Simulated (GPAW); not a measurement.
# Ni (Fm-3m) in GPAW: further runs

The runs below take Ni through single point, relaxation of cell and atoms, with RPBE, LDA, revPBE, BLYP.

All numbers are computed with GPAW 26.7.0; they aren't measurements. Logs are shortened: lines on timing, memory, paths and dates and some standing lists are left out, and cuts for length are marked. The log counts tension as positive stress, the text compression.

## 1. Starting point

Symmetry: Fm-3m, No. 225, cubic system. The conventional cell has a = 3.475 Å, b = 3.475 Å, c = 3.475 Å, α = 90.00°, β = 90.00°, γ = 90.00°. Around Ni (site symmetry m-3m) lie 12 Ni at 2.46 Å.

## 2. Single point, RPBE, collinear spin, ferromagnetic start

run.py reads:

```python
from ase.dft.bandgap import bandgap
from ase.io import read, write
from ase.units import Bohr, GPa
from gpaw import GPAW, PW
from gpaw.elf import elf_from_dft_calculation

atoms = read('Ni.xyz')
atoms.set_initial_magnetic_moments([1.0])

calc = GPAW(mode=PW(600),
            xc='RPBE',
            kpts={'size': (13, 13, 13), 'gamma': True},
            occupations={'name': 'methfessel-paxton', 'order': 0, 'width': 0.05},
            nbands=17,
            convergence={'density': 1e-05, 'energy': 1e-05},
            maxiter=150,
            txt='gpaw.txt')
atoms.calc = calc
energy = atoms.get_potential_energy()
forces = atoms.get_forces()
stress = atoms.get_stress()
calc.write('gs.gpw')
write('result.traj', atoms)
print(f'Energy: {energy:.6f} eV')
print('Forces (eV/A):')
print(forces.round(4))
print('Stress (GPa):', (stress / GPa).round(3))
print('Moments:', calc.get_magnetic_moments().round(3))
print('Fermi level:', round(calc.get_fermi_level(), 4), 'eV')
print(f'Gap: {bandgap(calc)[0]:.4f} eV, direct: {bandgap(calc, direct=True)[0]:.4f} eV')

# fields on the real-space grid
write('density.cube', atoms, data=calc.get_pseudo_density() * Bohr**3)
write('potential.cube', atoms, data=calc.get_electrostatic_potential())
write('spin.cube', atoms, data=(calc.get_pseudo_density(spin=0) - calc.get_pseudo_density(spin=1)) * Bohr**3)
write('elf.cube', atoms, data=elf_from_dft_calculation(calc).data)
```

Ni.xyz reads:

```xyz
1
Lattice="0.0000000000 1.7375729330 1.7375729330 1.7375729330 0.0000000000 1.7375729330 1.7375729330 1.7375729330 0.0000000000" Properties=species:S:1:pos:R:3 pbc="T T T"
Ni     0.0000000000      0.0000000000      0.0000000000
```

Potentials or basis: the program's PAW data sets (release 1.2.1) made for this functional, pw.

Command:

```bash
OMP_NUM_THREADS=1 python run.py
```

gpaw.txt:

```text
__  _  _
 | _ |_)|_||  |
 |__||  | ||/\| - 26.7.0

Input parameters:
  mode=PW(ecut=600.0),
  convergence={'density': 1e-05, 'energy': 1e-05},
  kpts=MonkhorstPack(size=(13, 13, 13), gamma=True),
  maxiter=150,
  nbands=17,
  occupations=Occupations(name='methfessel-paxton', order=0, width=0.05),
  xc=XC(name='RPBE')

Diagonalizing LCAO Hamiltonian
Converting LCAO to pw mode

       Ni

Atoms  # Å, Bohr magnetons
|   | symbol |        x |        y |        z |    initial magnetic moments |
|---|--------|----------|----------|----------|-----------------------------|
| 0 |     Ni | 0.000000 | 0.000000 | 0.000000 | ( 0.0000,  0.0000,  1.0000) |

Unit cell  # Å
| periodic |        x |        y |        z |  lengths |    angles |
|----------|----------|----------|----------|----------|-----------|
|      yes | 0.000000 | 1.737573 | 1.737573 | 2.457299 | 60.000000 |
|      yes | 1.737573 | 0.000000 | 1.737573 | 2.457299 | 60.000000 |
|      yes | 1.737573 | 1.737573 | 0.000000 | 2.457299 | 60.000000 |

Number of symmetries: 48
Symmetry operations  # r_c * U_cc + t_c -> r_c
|    | kind |            matrix            |
|----|------|------------------------------|
|  0 |  σ   |  1, 0, 0,  1, 0,-1,  1,-1, 0 |
|  1 |  C2  |  1, 0, 0,  1,-1, 0,  1, 0,-1 |
|  2 |  E   |  1, 0, 0,  0, 1, 0,  0, 0, 1 |
|  3 |  σ   |  1, 0, 0,  0, 0, 1,  0, 1, 0 |
|  4 |  C4  |  1, 0,-1,  1, 0, 0,  1,-1, 0 |
|  5 |  S6  |  1, 0,-1,  1,-1, 0,  1, 0, 0 |
|  6 |  σ   |  1, 0,-1,  0, 1,-1,  0, 0,-1 |
|  7 |  C3  |  1, 0,-1,  0, 0,-1,  0, 1,-1 |
|  8 |  S6  |  1,-1, 0,  1, 0, 0,  1, 0,-1 |
|  9 |  C4  |  1,-1, 0,  1, 0,-1,  1, 0, 0 |
| 10 |  C3  |  1,-1, 0,  0,-1, 1,  0,-1, 0 |
| 11 |  σ   |  1,-1, 0,  0,-1, 0,  0,-1, 1 |
| 12 |  σ   |  0, 1, 0,  1, 0, 0,  0, 0, 1 |
| 13 |  C4  |  0, 1, 0,  0, 1,-1, -1, 1, 0 |
| 14 |  C3  |  0, 1, 0,  0, 0, 1,  1, 0, 0 |
| 15 |  S6  |  0, 1, 0, -1, 1, 0,  0, 1,-1 |
| 16 |  C2  |  0, 1,-1,  1, 0,-1,  0, 0,-1 |
| 17 |  σ   |  0, 1,-1,  0, 1, 0, -1, 1, 0 |
| 18 |  S4  |  0, 1,-1,  0, 0,-1,  1, 0,-1 |
| 19 |  C4  |  0, 1,-1, -1, 1, 0,  0, 1, 0 |
| 20 |  C3  |  0, 0, 1,  1, 0, 0,  0, 1, 0 |
| 21 |  σ   |  0, 0, 1,  0, 1, 0,  1, 0, 0 |
| 22 |  S6  |  0, 0, 1,  0,-1, 1, -1, 0, 1 |
| 23 |  C4  |  0, 0, 1, -1, 0, 1,  0,-1, 1 |
| 24 |  S4  |  0, 0,-1,  1, 0,-1,  0, 1,-1 |
| 25 |  C3  |  0, 0,-1,  0, 1,-1,  1, 0,-1 |
| 26 |  C2  |  0, 0,-1,  0,-1, 0, -1, 0, 0 |
| 27 |  S6  |  0, 0,-1, -1, 0, 0,  0,-1, 0 |
| 28 |  S4  |  0,-1, 1,  1,-1, 0,  0,-1, 0 |
| 29 |  C4  |  0,-1, 1,  0, 0, 1, -1, 0, 1 |
| 30 |  C2  |  0,-1, 1,  0,-1, 0,  1,-1, 0 |
| 31 |  σ   |  0,-1, 1, -1, 0, 1,  0, 0, 1 |
| 32 |  C3  |  0,-1, 0,  1,-1, 0,  0,-1, 1 |
| 33 |  S6  |  0,-1, 0,  0, 0,-1, -1, 0, 0 |
| 34 |  S4  |  0,-1, 0,  0,-1, 1,  1,-1, 0 |
| 35 |  C2  |  0,-1, 0, -1, 0, 0,  0, 0,-1 |
| 36 |  C2  | -1, 1, 0,  0, 1, 0,  0, 1,-1 |
| 37 |  S6  | -1, 1, 0,  0, 1,-1,  0, 1, 0 |
| 38 |  S4  | -1, 1, 0, -1, 0, 1, -1, 0, 0 |
| 39 |  C3  | -1, 1, 0, -1, 0, 0, -1, 0, 1 |
| 40 |  S6  | -1, 0, 1,  0, 0, 1,  0,-1, 1 |
| 41 |  C2  | -1, 0, 1,  0,-1, 1,  0, 0, 1 |
| 42 |  C3  | -1, 0, 1, -1, 1, 0, -1, 0, 0 |
| 43 |  S4  | -1, 0, 1, -1, 0, 0, -1, 1, 0 |
| 44 |  C2  | -1, 0, 0,  0, 0,-1,  0,-1, 0 |
| 45 |  i   | -1, 0, 0,  0,-1, 0,  0, 0,-1 |
| 46 |  σ   | -1, 0, 0, -1, 1, 0, -1, 0, 1 |
| 47 |  C2  | -1, 0, 0, -1, 0, 1, -1, 1, 0 |

BZ-sampling:
  Number of BZ points: 2197
  Number of IBZ points: 84

  Monkhorst-Pack size: [13, 13, 13]
  Monkhorst-Pack shift: [0, 0, 0]

K-points  # in reciprocal-cell coordinates
|     |                                coordinates |     weight |
|-----|--------------------------------------------|------------|
|   0 | (  0.00000000,   0.00000000,   0.00000000) | 0.00045517 |
|   1 | (  0.07692308,   0.07692308,   0.00000000) | 0.00273100 |
|   2 | (  0.07692308,   0.07692308,   0.07692308) | 0.00364133 |
|   3 | (  0.15384615,   0.07692308,   0.07692308) | 0.00546199 |
|   4 | (  0.15384615,   0.15384615,   0.00000000) | 0.00273100 |
|   5 | (  0.15384615,   0.15384615,   0.07692308) | 0.01092399 |
|   6 | (  0.15384615,   0.15384615,   0.15384615) | 0.00364133 |
|   7 | (  0.23076923,   0.15384615,   0.07692308) | 0.01092399 |
|   8 | (  0.23076923,   0.15384615,   0.15384615) | 0.01092399 |
|   9 | (  0.23076923,   0.23076923,   0.00000000) | 0.00273100 |
| ... |                                            |            |
|  83 | (  0.46153846,   0.46153846,   0.46153846) | 0.00364133 |

Plane wave coefficients: 365
Cutoff: 600.0 eV

Spin-components: 2 (collinear spins)
Bands:           17
Projectors:      6
Spin-degeneracy: 1
Datatype:        complex128

Parallelization:
  kpt:    1
  domain: 1
  band:   1

Density:
  Valence electrons: 16.0
  Components: 2
  Grid points: [14 14 14]
  Charge: 0.0  # |e|

Potential:
  Grid points: [14 14 14]

species:
  Ni:
    name:    Nickel
    Z:       28.0
    valence: 16
    core:    12
    charge:  0.0  # [|e|]
    compensation charges:
      type: gauss
      rc: 0.36  # [Å]
      lmax: 2
    cutoffs:
      filter: 2.14  # [Å]
      core: 1.98  # [Å]
    projectors
    | kind |    occ | energy [eV] | rcut [Å] |
    |------|--------|-------------|----------|
    |   4s |  2.000 |      -5.557 |    1.164 |
    |   3p |  6.000 |     -71.403 |    1.207 |
    |   4p |  0.000 |      -1.222 |    1.207 |
    |   3d |  8.000 |      -8.814 |    1.138 |
    |    s |        |      21.654 |    1.164 |
    |    d |        |      18.397 |    1.138 |

    Using partial waves for Ni as LCAO basis

Reference energy: -41373.514253  # eV

eigensolver:
  PPCG
  Converge bands: occupied
  niter=2

density mixing:
  MSR1-Mixer
  Pratt-step length: 0.05
  Maximum mixing coefficient: 0.75
  Old densities: 10
  SVD Regularization: 0.005
  Good broyden scale: 1.0
  Trust region scale: 1.0
  Backstep threshold: 4.0
  History deletion threshold: 6.0
  Fourier metric: weight=20.0, sigma=0.015

occupation numbers:
  Methfessel-Paxton:
    width: 0.0500  # eV
    order: 0

poisson solver:
  ecut: 4800.0  # eV

xc functional:
  name: RPBE with 2 nearest neighbor stencil

convergence criteria:
- Maximum integral of absolute [dens]ity change: 1e-05 electrons / valence electron
- Maximum [total energy] change in last 3 cyles: 1e-05 eV / valence electron
- Maximum integral of absolute [eigenst]ate change: 4e-08 eV^2 / valence electron
maximum number of iterations: 150

SCF iterations
|iter     | |      energy | eigst |  dens |  magmom |
|---------|-|-------------|-------|-------|---------|
|iter:   1| |   -6.607749 | -0.04 |       |  +1.0010|
|iter:   2| |   -6.618154 | -2.91 | -1.45 |  +0.9841|
|iter:   3| |   -6.737552 | -2.55 | -1.48 |  +0.7779|
|iter:   4| |   -6.758926 | -2.78 | -1.81 |  +0.6204|
|iter:   5| |   -6.759026 | -4.66 | -2.57 |  +0.6410|
|iter:   6| |   -6.759090 | -6.40 | -3.09 |  +0.6397|
|iter:   7| |   -6.759165c| -5.83 | -3.27 |  +0.6378|
|iter:   8| |   -6.759164c| -8.20c| -3.95 |  +0.6379|
|iter:   9| |   -6.759162c| -8.45c| -4.35 |  +0.6380|
|iter:  10| |   -6.759162c| -8.81c| -5.18c|  +0.6380|

Converged in 10 steps
Energy contributions relative to reference atoms: (reference = -41373.514253)

Energy contributions:
  Kinetic:           8.711957
  Coulomb:          -6.405404
  Zero:              0.095459
  External:          0.000000
  Xc:               -9.160434
  Entropy:          -0.001481
  Spinorbit:         0.000000
  ----------------------------
  Free energy:      -6.759902
  Extrapolated:     -6.759162

dipole moment: (-7.104615, -7.104615, -7.104615)  # |e|*Ang

Total magnetic moment: (0.000000, 0.000000, 0.638001)

Local magnetic moments
|        x |        y |        z |
|----------|----------|----------|
| 0.000000 | 0.000000 | 0.676175 |  # Ni   0

Fermi level: 9.227
Eigenvalues  # (at kpt = [0.000, 0.000, 0.000])
| band index |      eig [eV] | occ [0-1] |      eig [eV] | occ [0-1] |
|------------|---------------|-----------|---------------|-----------|
|          0 |       -54.916 |     1.000 |       -54.068 |     1.000 |
|          1 |       -54.916 |     1.000 |       -54.068 |     1.000 |
|          2 |       -54.916 |     1.000 |       -54.068 |     1.000 |
|          3 |        -0.240 |     1.000 |        -0.299 |     1.000 |
|          4 |         6.595 |     1.000 |         7.396 |     1.000 |
|          5 |         6.595 |     1.000 |         7.396 |     1.000 |
[... 9 lines left out ...]
|         15 |        39.789 |     0.000 |        39.911 |     0.000 |
|         16 |        43.043 |     0.000 |        42.884 |     0.000 |

No gap
No difference between direct/indirect transitions

Forces  # eV/Ang
|        x |        y |       z |
|----------|----------|---------|
| -0.00000 | -0.00000 | 0.00000 |  # Ni   0

Stress tensor  # eV/Ang^3
|         x |         y |         z |
|-----------|-----------|-----------|
| -0.105944 | -0.000000 |  0.000000 |
| -0.000000 | -0.105944 |  0.000000 |
|  0.000000 |  0.000000 | -0.105944 |

# Writing to gs.gpw (mode='')
```

Run time: 17 s. Hardware: 1 thread of Intel Xeon Platinum 8488C (Sapphire Rapids), shared host; peak memory 0.15 GiB.

What came out:

```yaml
Free_energy: -6.7599 eV
Pressure: 17.0 GPa
Band_gap_on_the_k_mesh: none (metal or under the smearing width)
Net_moment: 0.64 μB per cell
Site_moments: Ni +0.68 μB
```

Caveat: the stock nickel data set gives pressures a few GPa off other programs; so large a pressure means that the cell lies far from this level's equilibrium, or that cutoff or potentials fall short.

## 3. Single point, RPBE, collinear spin, ferromagnetic start

run.py reads:

```python
from ase.dft.bandgap import bandgap
from ase.io import read, write
from ase.units import GPa
from gpaw import GPAW, PW

atoms = read('Ni.xyz')
atoms.set_initial_magnetic_moments([1.0])

calc = GPAW(mode=PW(600),
            xc='RPBE',
            kpts={'size': (13, 13, 13), 'gamma': True},
            occupations={'name': 'methfessel-paxton', 'order': 0, 'width': 0.02},
            nbands=17,
            convergence={'density': 1e-05, 'energy': 1e-05},
            maxiter=150,
            txt='gpaw.txt')
atoms.calc = calc
energy = atoms.get_potential_energy()
forces = atoms.get_forces()
stress = atoms.get_stress()
calc.write('gs.gpw')
write('result.traj', atoms)
print(f'Energy: {energy:.6f} eV')
print('Forces (eV/A):')
print(forces.round(4))
print('Stress (GPa):', (stress / GPa).round(3))
print('Moments:', calc.get_magnetic_moments().round(3))
print('Fermi level:', round(calc.get_fermi_level(), 4), 'eV')
print(f'Gap: {bandgap(calc)[0]:.4f} eV, direct: {bandgap(calc, direct=True)[0]:.4f} eV')
```

Ni.xyz is that of step 2.

Potentials or basis: the program's PAW data sets (release 1.2.1) made for this functional, pw.

Command:

```bash
OMP_NUM_THREADS=1 python run.py
```

Run time: 16 s. Hardware: 1 thread of Intel Xeon Platinum 8488C (Sapphire Rapids), shared host; peak memory 0.15 GiB.

The run converged. Its results:

| Item | Value |
| --- | --- |
| Free energy | -6.7594 eV |
| Pressure | 17.0 GPa |
| Band gap on the k mesh | none (metal or under the smearing width) |
| Net moment | 0.64 μB per cell |
| Site moments | Ni +0.68 μB |

Levels at points of the mesh, in eV from the Fermi level:
Spin up:
```tsv
k point	band 4	band 5	band 6	band 7	band 8	band 9	band 10	band 11	band 12	band 13
(0.00, 0.00, 0.00)	-9.47	-2.64	-2.64	-2.64	-1.36	-1.36	23.92	27.90	27.90	27.90
```
Spin down:
```csv
k point,band 6,band 7,band 8,band 9,band 10,band 11
"(0.00, 0.00, 0.00)",-1.83,-1.83,-0.75,-0.75,23.70,27.85
```

Caveat: the stock nickel data set gives pressures a few GPa off other programs; so large a pressure means that the cell lies far from this level's equilibrium, or that cutoff or potentials fall short.

## 4. Single point, LDA, collinear spin, ferromagnetic start

run.py: that of step 3 with these lines changed.

```diff
@@ -2,4 +2,5 @@
 from ase.io import read, write
-from ase.units import GPa
+from ase.units import Bohr, GPa
 from gpaw import GPAW, PW
+from gpaw.elf import elf_from_dft_calculation
 
@@ -9,3 +10,3 @@
 calc = GPAW(mode=PW(600),
-            xc='RPBE',
+            xc='LDA',
             kpts={'size': (13, 13, 13), 'gamma': True},
@@ -29 +30,7 @@
 print(f'Gap: {bandgap(calc)[0]:.4f} eV, direct: {bandgap(calc, direct=True)[0]:.4f} eV')
+
+# fields on the real-space grid
+write('density.cube', atoms, data=calc.get_pseudo_density() * Bohr**3)
+write('potential.cube', atoms, data=calc.get_electrostatic_potential())
+write('spin.cube', atoms, data=(calc.get_pseudo_density(spin=0) - calc.get_pseudo_density(spin=1)) * Bohr**3)
+write('elf.cube', atoms, data=elf_from_dft_calculation(calc).data)
```

Ni.xyz is that of step 3.

Command:

```bash
OMP_NUM_THREADS=1 python run.py
```

Run time: 17 s. Hardware: 1 thread of Intel Xeon Platinum 8488C (Sapphire Rapids), shared host; peak memory 0.14 GiB.

The run converged. Its results:

```
Free energy            : -8.4267 eV
Pressure               : -8.4 GPa
Band gap on the k mesh : none (metal or under the smearing width)
Net moment             : 0.62 μB per cell
Site moments           : Ni +0.64 μB
```

Levels at points of the mesh, in eV from the Fermi level:
Spin up:
| k point | band 6 | band 7 | band 8 | band 9 | band 10 | band 11 |
| --- | --- | --- | --- | --- | --- | --- |
| (0.00, 0.00, 0.00) | -2.55 | -2.55 | -1.30 | -1.30 | 23.99 | 27.80 |
Spin down:
```tsv
k point	band 4	band 5	band 6	band 7	band 8	band 9	band 10	band 11	band 12	band 13
(0.00, 0.00, 0.00)	-9.42	-1.89	-1.89	-1.89	-0.69	-0.69	23.94	27.84	27.84	27.84
```

Caveat: the stock nickel data set gives pressures a few GPa off other programs.

## 5. Relaxation of cell and atoms, revPBE, collinear spin, ferromagnetic start

run.py reads:

```python
from ase.filters import FrechetCellFilter
from ase.io import read, write
from ase.optimize import FIRE
from gpaw import GPAW, PW

atoms = read('POSCAR')
atoms.set_initial_magnetic_moments([1.0])

calc = GPAW(mode=PW(600),
            xc='revPBE',
            kpts={'size': (13, 13, 13), 'gamma': True},
            occupations={'name': 'fermi-dirac', 'width': 0.05},
            nbands=17,
            convergence={'density': 1e-05, 'forces': 0.0001},
            maxiter=150,
            txt='gpaw.txt')
atoms.calc = calc
opt = FIRE(FrechetCellFilter(atoms), trajectory='relax.traj', logfile='-')
done = opt.run(fmax=0.02, steps=40)
calc.write('gs.gpw')
write('result.traj', atoms)
print('Converged:', done)
print('Cell:', atoms.cell.cellpar().round(4))
print('Volume:', round(atoms.get_volume(), 4))
print(atoms.get_scaled_positions().round(5))
```

POSCAR reads:

```
Ni
1.0
    0.0000000000      1.7375729330      1.7375729330
    1.7375729330      0.0000000000      1.7375729330
    1.7375729330      1.7375729330      0.0000000000
Ni
1
Direct
    0.0000000000      0.0000000000      0.0000000000
```

Command:

```bash
OMP_NUM_THREADS=1 python run.py
```

Run time: 99 s. Hardware: 1 thread of Intel Xeon Platinum 8488C (Sapphire Rapids), shared host; peak memory 0.22 GiB.

It converged, with:

```
Free energy                            : -6.8983 eV
Relaxed volume                         : 11.24 Å³/atom
Relaxed cell                           : a = 2.514 Å, b = 2.514 Å, c = 2.514 Å, α = 60.00°, β = 60.00°, γ = 60.00°
Space group after relaxing (to 0.05 Å) : Fm-3m (No. 225)
Energy gained by relaxing              : 32.3 meV/atom
Ionic steps                            : 7
Pressure after relaxing                : -0.2 GPa
Band gap on the k mesh                 : none (metal or under the smearing width)
Net moment                             : 0.64 μB per cell
Site moments                           : Ni +0.68 μB
```

The path:
| step | energy change (eV) | largest force (eV/Å) | pressure (GPa) | volume (Å³) |
| --- | --- | --- | --- | --- |
| 1 | 0.0000 | 0.0000 | 15.30 | 10.49 |
| 2 | -0.0228 | 0.0000 | 7.86 | 10.81 |
| 3 | -0.0318 | 0.0000 | -1.66 | 11.32 |
| 4 | -0.0319 | 0.0000 | -1.49 | 11.31 |
| 5 | -0.0321 | 0.0000 | -1.19 | 11.29 |
| 6 | -0.0322 | 0.0000 | -0.75 | 11.27 |
| 7 | -0.0323 | 0.0000 | -0.24 | 11.24 |

Final structure:
```
Ni
1.0
     0.00000    1.77769    1.77769
     1.77769    0.00000    1.77769
     1.77769    1.77769    0.00000
Ni
1
Direct
  0.00000 0.00000 0.00000
```

Levels at points of the mesh, in eV from the Fermi level:
Spin up:
| k point | band 4 | band 5 | band 6 | band 7 | band 8 | band 9 | band 10 | band 11 | band 12 | band 13 |
| --- | --- | --- | --- | --- | --- | --- | --- | --- | --- | --- |
| (0.00, 0.00, 0.00) | -8.98 | -2.44 | -2.44 | -2.44 | -1.29 | -1.29 | 23.32 | 26.77 | 26.77 | 26.77 |
Spin down:
```tsv
k point	band 6	band 7	band 8	band 9	band 10	band 11
(0.00, 0.00, 0.00)	-1.65	-1.65	-0.68	-0.68	23.09	26.74
```

Caveat: each step starts from the last one's moments, so a moment once lost doesn't come back; the stock nickel data set gives pressures a few GPa off other programs; the real-space grid changes only in steps as the cell moves.

(Part 1 of 2 ends here.)
